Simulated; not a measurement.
A crystal relaxed with r2SCAN in a plane-wave code has space group Pnnm (No. 58) and a = 6.246 Å, b = 6.492 Å, c = 4.155 Å.

| atom | site | x | y | z |
| --- | --- | --- | --- | --- |
| Xx | 2a | 0.5000 | 0.5000 | 0.5000 |
| Cl | 4g | 0.7729 | 0.1682 | 0.5000 |

The r2SCAN gap is direct at Γ: 6.02 eV. With LDA the gap is 5.16 eV and direct, at Γ. Meshes: r2SCAN 4×4×6, LDA 4×4×6. r2SCAN's ε∞ is 2.6, 2.7 and 2.7 along x, y and z.

**Question.** Which element is Xx?
A. Ba
B. Ca
C. Mg
D. Be

**Answer.** B. Xx is Ca: CaCl2 (Pnnm) from a database of computed structures. Ca has 6 Cl at 2.74–2.75 Å; Cl has 3 Ca at 2.74–2.75 Å.

Calculated for a static, non-magnetic cell.

Timing: 6 timed runs behind this (inputs of 6 atoms) needed 4.7 s to 2.6 min of wall time each (median 16 s), on 2 threads of AMD EPYC 7R13 (Zen 3). The hosts were shared, and the program was a development build.
